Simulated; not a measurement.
# RbNbWO6: the band gap up the ladder of functionals

The task here is to estimate one member of a computed series from the others.

Program: an electronic-structure code. PAW datasets, plane waves. Spin-unpolarised throughout; all numbers are computed.

### The structure to begin with

The cell was relaxed beforehand with r2SCAN.

The symmetry is Imma (No. 74, orthorhombic); a = 7.293 Å, b = 7.354 Å, c = 10.388 Å in the conventional setting, 15.48 Å³ an atom. Around Rb lie 6 O at 3.14–3.38 Å; around Nb lie 6 O at 1.96–1.98 Å; around W lie 6 O at 1.90–1.92 Å; around O lie 2 W at 1.92 Å; around O lie 2 Nb at 1.96 Å.

Coordinates:

```cif
data_structure
_symmetry_space_group_name_H-M 'P 1'
_symmetry_Int_Tables_number 1
_cell_length_a 7.3344
_cell_length_b 7.3344
_cell_length_c 7.3344
_cell_angle_alpha 120.373
_cell_angle_beta 119.822
_cell_angle_gamma 89.831
_cell_volume 278.56
loop_
_atom_site_label
_atom_site_type_symbol
_atom_site_fract_x
_atom_site_fract_y
_atom_site_fract_z
_atom_site_occupancy
Rb1 Rb 0.11673 0.86673 0.25000 1
Rb2 Rb 0.88327 0.13327 0.75000 1
Nb1 Nb 0.00000 0.50000 0.50000 1
Nb2 Nb 0.50000 0.50000 0.00000 1
W1 W 0.50000 0.50000 0.50000 1
W2 W 0.50000 0.00000 0.00000 1
O1 O 0.55798 0.80798 0.75000 1
O2 O 0.18565 0.43565 0.75000 1
O3 O 0.56000 0.81815 0.12290 1
O4 O 0.19525 0.43710 0.37710 1
O5 O 0.19525 0.81815 0.75814 1
O6 O 0.56000 0.43710 0.74186 1
O7 O 0.44202 0.19202 0.25000 1
O8 O 0.81435 0.56435 0.25000 1
O9 O 0.44000 0.18185 0.87710 1
O10 O 0.80475 0.56290 0.62290 1
O11 O 0.80475 0.18185 0.24186 1
O12 O 0.44000 0.56290 0.25814 1
```

Set-up of the first run:

Input file input.yaml:

```yaml
crystal:
  lattice:
    - [-3.6464960493, 3.67703818, 5.1938345028]
    - [3.6464960493, -3.67703818, 5.1938345028]
    - [3.6464960493, 3.67703818, -5.1938345028]
  atoms:
    - { symbol: Rb, position: [0.1167300858, 0.8667300858, 0.25] }
    - { symbol: Rb, position: [0.8832699142, 0.1332699142, 0.75] }
    - { symbol: Nb, position: [0.0, 0.5, 0.5] }
    - { symbol: Nb, position: [0.5, 0.5, 0.0] }
    - { symbol: W, position: [0.5, 0.5, 0.5] }
    - { symbol: W, position: [0.5, 0.0, 0.0] }
    - { symbol: O, position: [0.5579795758, 0.8079795758, 0.75] }
    - { symbol: O, position: [0.185645155, 0.435645155, 0.75] }
    - { symbol: O, position: [0.5600047695, 0.8181482499, 0.1229003138] }
    - { symbol: O, position: [0.1952479361, 0.4371044557, 0.3770996862] }
    - { symbol: O, position: [0.1952479361, 0.8181482499, 0.7581434804] }
    - { symbol: O, position: [0.5600047695, 0.4371044557, 0.7418565196] }
    - { symbol: O, position: [0.4420204242, 0.1920204242, 0.25] }
    - { symbol: O, position: [0.814354845, 0.564354845, 0.25] }
    - { symbol: O, position: [0.4399952305, 0.1818517501, 0.8770996862] }
    - { symbol: O, position: [0.8047520639, 0.5628955443, 0.6229003138] }
    - { symbol: O, position: [0.8047520639, 0.1818517501, 0.2418565196] }
    - { symbol: O, position: [0.4399952305, 0.5628955443, 0.2581434804] }
kpoints:
  mp_grid: { grid: [6, 6, 6] }
  band_path:
    path:
      - [[0.0, 0.0, 0.0], [0.5, 0.5, -0.5], [0.3732296710702, 0.6267703289298, -0.3732296710702]]
      - [[-0.3732296710702, 0.3732296710702, 0.3732296710702], [0.0, 0.0, 0.0], [0.3753025972738, -0.3753025972738, 0.3753025972738]]
      - [[0.6246974027262, 0.3753025972738, -0.3753025972738], [0.5, 0.5, -0.5]]
      - [[0.0, 0.0, 0.0], [4.156613820962e-17, 0.5, -6.226641748915e-18], [0.25, 0.25, 0.25], [0.5, 6.226641748915e-18, 1.351313440939e-16], [0.0, 0.0, 0.0], [5.956617235531e-17, -2.937276749284e-17, 0.5], [0.25, 0.25, 0.25]]
    npoints: 10
hamiltonian:
  xc: pbe
scf:
  occupations: { method: fermi_dirac, width: 0.02 }
  n_extra_bands: 8
output:
  forces: true
  stress: true
  eigenvalues: true
  write_density: true
  write_potential: true
  elf: true
  volumetric_format: npy
```

Among the steps run: PBE bands along the symmetry lines; r2SCAN; Single point with HSE06; PBE+SOC; Single point with PBE0.

One of the session's tables, all rows but one given; the rest of the session is left out.

```
  level  gap (eV)
    PBE         ?
 r2SCAN      3.14
  HSE06      4.09
PBE+SOC      2.72
   PBE0      4.84
```

Estimate the missing values for PBE.

The run gave: gap (eV): 2.84. In the column «gap (eV)» it lies between PBE+SOC (2.72) and r2SCAN (3.14).

Meshes: PBE 6×6×6, r2SCAN 6×6×6, HSE06 4×4×4, PBE+SOC 6×6×6, PBE0 4×4×4

The gap runs from 2.72 eV (PBE+SOC) to 4.84 eV (PBE0). PBE reaches 69 % of the HSE06 value, and r2SCAN 77 %. PBE0 lies 0.75 eV above HSE06, which differs from it by screening the long-range exchange.

Limits of these values: Warnings in the runs' records: stress exchange threshold loose, stress scf threshold loose.

Cost: 5 timed runs behind this (inputs of 18 atoms) took 11 s to 2.5 min of wall time each (median 12 s), on one NVIDIA H100 GPU, with 4 threads of AMD EPYC 7R13 (Zen 3). For example: PBE band structure, 11 s; r2SCAN single point, 12 s; PBE0 single point, 2.1 min; HSE06 single point, 2.5 min. This isn't a like-for-like benchmark. The hosts were shared, so the times are rough. The program was a development build.
